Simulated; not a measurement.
Method: DFT PBE, scalar-relativistic, plane waves, PAW. Settings: cutoff 420 eV, Γ-centred meshes no coarser than 0.19 Å⁻¹ for metals and 0.3 Å⁻¹ for insulators (2π included), Gaussian smearing.

These are static lattice energies at zero pressure. Only the structures computed here compete, so a lower one can exist. The k mesh leaves about 4 meV/atom of noise in metals. No run with spin kept a moment.

Problem. Order these relaxed structures of FeSi2 by energy, lowest first, with the energy over the lowest of them.
A.

```
Fe Si
1.0
     4.93667   -3.88502    0.00000
     4.93667    3.88502    0.00000
     0.00000    0.00000    7.81711
Fe Si
8 16
Direct
  0.80754 0.19245 0.31255
  0.69246 0.30755 0.81255
  0.30755 0.69246 0.18745
  0.19245 0.80754 0.68745
  0.71647 0.71647 0.00000
  0.78353 0.78353 0.50000
  0.28353 0.28353 0.00000
  0.21647 0.21647 0.50000
  0.58163 0.67147 0.72684
  0.91837 0.82853 0.22684
  0.82853 0.91837 0.77316
  0.67147 0.58163 0.27316
  0.41837 0.32853 0.27316
  0.08163 0.17147 0.77316
  0.17147 0.08163 0.22684
  0.32853 0.41837 0.72684
  0.85442 0.40198 0.54991
  0.64558 0.09802 0.04991
  0.09802 0.64558 0.95009
  0.40198 0.85442 0.45009
  0.14558 0.59802 0.45009
  0.35442 0.90198 0.95009
  0.90198 0.35442 0.04991
  0.59802 0.14558 0.54991
```

B.

```
Fe Si
1.0
     2.70321    0.00000    0.00000
     0.00000    2.70321    0.00000
     0.00000    0.00000    5.13861
Fe Si
1 2
Direct
  0.00000 0.00000 0.00000
  0.50000 0.50000 0.27239
  0.50000 0.50000 0.72760
```

C.

```
Fe Si
1.0
     0.00000    2.69359    2.69359
     2.69359    0.00000    2.69359
     2.69359    2.69359    0.00000
Fe Si
1 2
Direct
  0.00000 0.00000 0.00000
  0.75000 0.75000 0.75000
  0.25000 0.25000 0.25000
```

Solution. A (0 meV/atom), B (62 meV/atom), C (188 meV/atom).

Time and hardware: 6 of the runs behind this (PBE cell relaxation) needed 8.6 s to 2.3 min of wall time each (median 36 s), on 1 to 4 threads of various Arm Neoverse and Intel Xeon processors (where recorded). Some hosts were shared with other jobs. The program was a development build.
